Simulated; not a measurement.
**ZnCr2Se4: calculated against measured nuclear parameters**

Cell of run 1: a computed structure from the Materials Project (it need not be an observed phase).

```cif
data_ZnCr2Se4
_symmetry_space_group_name_H-M 'Fd-3m:1'
_symmetry_Int_Tables_number 227
_cell_length_a 10.5417
_cell_length_b 10.5417
_cell_length_c 10.5417
_cell_angle_alpha 90.000
_cell_angle_beta 90.000
_cell_angle_gamma 90.000
loop_
_atom_site_label
_atom_site_type_symbol
_atom_site_symmetry_multiplicity
_atom_site_Wyckoff_symbol
_atom_site_fract_x
_atom_site_fract_y
_atom_site_fract_z
Zn Zn 8 a 0.5000 0.5000 0.0000
Cr Cr 16 d 0.1250 0.1250 0.6250
Se Se 32 e 0.6346 0.3654 0.1346
```

One atom of each set is listed; the run and its k-mesh use a cell of 14 atoms with edges of 7.45, 7.45, 7.45 Å.

All runs are DFT with the program (plane waves and PAW, scalar-relativistic unless spin–orbit coupling is named, Γ-centred meshes, Fermi–Dirac smearing) in this cell. Start moments of run 1 (μB): 3 on each Cr, none on the rest.

Run 1: PBE, parallel start moments, atoms as given; 420 eV, 8×8×8 k-points, smearing 0.05 eV.
Run 2: PBE, parallel start moments, atoms relaxed; 420 eV, 8×8×8 k-points, smearing 0.05 eV.
Run 3: r2SCAN, parallel start moments, at the relaxed atoms; 500 eV, 8×8×8 k-points, smearing 0.05 eV.
Run 4: LDA, parallel start moments, at the relaxed atoms; 420 eV, 8×8×8 k-points, smearing 0.05 eV.

Relaxed positions (PBE, cell held):

Zn (0.5000, 0.5000, 0.0000)
Cr (0.1250, 0.1250, 0.6250)
Se (0.6354, 0.3646, 0.1354)

The calculated hyperfine field is the Fermi-contact term alone, at zero temperature.

**Question.** Give hyperfine field at Cr for each run, and set them against experiment.

**Answer.** 

```
             quantity  unit  measured  run 1  run 2  run 3  run 4
hyperfine field at Cr     T      18.3    4.0    3.8    0.1    4.2
```

For the hyperfine field at Cr, the closest is run 4 (-77 %), the farthest run 3 (-99 %).

**Where the measured values come from.**

“Interactions in the bond-frustrated helimagnet ZnCr2Se4 investigated by NMR”, 2019, pmc:6851387 reports, for a powder: hyperfine field at Cr 18.3 T. On the hyperfine field at Cr: converted from NMR frequency; temperature not stated; slightly below the field implied by the 46 MHz centre frequency extrapolated to 0 K.

The cell is a computed one and can differ from the measured cell by some per cent in volume. The runs hold the atoms at rest, while the measurements include thermal motion; fields measured at finite temperature lie below their saturation values, and semilocal functionals underestimate core polarisation.

Semilocal functionals can leave a metal where correlation in the d or f shell opens a gap in the real compound, and that would change the values at and beside Cr. The magnetic order is the one that the run reached from its start moments, not necessarily the measured one. For runs 1, 2, 3, 4: All moments are parallel here, as the start or the cell imposes; many such compounds order antiparallel, where fields and spin densities carried over to other atoms largely cancel. In run 3 the program didn't check the stability of the electronic state in full, so a lower one may lie near. In runs 1, 2, 4 there is no gap above 0.1 eV, so the gradients can move by 10 % or more with the k-mesh. The cell isn't the equilibrium one in run 4 (calculated pressure -6 GPa), and the entry's cell may itself be off.

Cost: 4 timed runs behind this (inputs of 14 atoms) took 34 to 62 s of wall time each, on 4 threads of AMD EPYC 9R45 (Zen 5). Launch command: `dft run input.yaml --threads 4 --pin off --max-ram 10240MiB --backend cpu --events-out ev --progress --plain --runs-dir out`. The hosts were shared, and the program was a development build.
